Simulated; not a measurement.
**KH**

```
K H
1.0
     0.00000    2.85000    2.85000
     2.85000    0.00000    2.85000
     2.85000    2.85000    0.00000
K H
1 1
Direct
  0.00000 0.00000 0.00000
  0.50000 0.50000 0.50000
```

Atoms are numbered in the order listed.

The cell is COD entry 9008653, as deposited and not checked against the literature; nothing was relaxed.

All numbers are computed: DFT, PBE, all-electron LAPW, scalar-relativistic; DFT, PBE, PAW with the program's default frozen-core files, scalar-relativistic.

For LAPW: a Γ-centred 7×7×7 k mesh, Fermi–Dirac smearing of 0.02 eV, basis error target 0.25 meV/atom, no spin polarisation. PAW takes a cutoff of 420 eV at this cell. The runs share mesh, smearing and spin set-up. Values come from LAPW unless marked.

```yaml
Band_gap: 3.43 eV, direct at L (0.5, 0.5, 0.5)
Löwdin_charges_with_0.04_e_of_the_cell_spilling_out_of_the_atomic_basis_so_their_sizes_and_signs_hang_on_that_basis: K1 0.65, H2 -0.61 e
Bader_charges_from_the_PAW_run: K1 +0.76, H2 -0.76 e
Volume_per_atom: 23.15 Å³
Pressure_at_this_cell: -0.02 GPa
```

Of two timed runs behind this (inputs of 2 atoms), the shorter needed 2.3 s of wall time and the longer 4.5 s, on one thread of Intel Xeon 6975P-C (Granite Rapids). The hosts were shared, so the times are rough. The program was a development build.
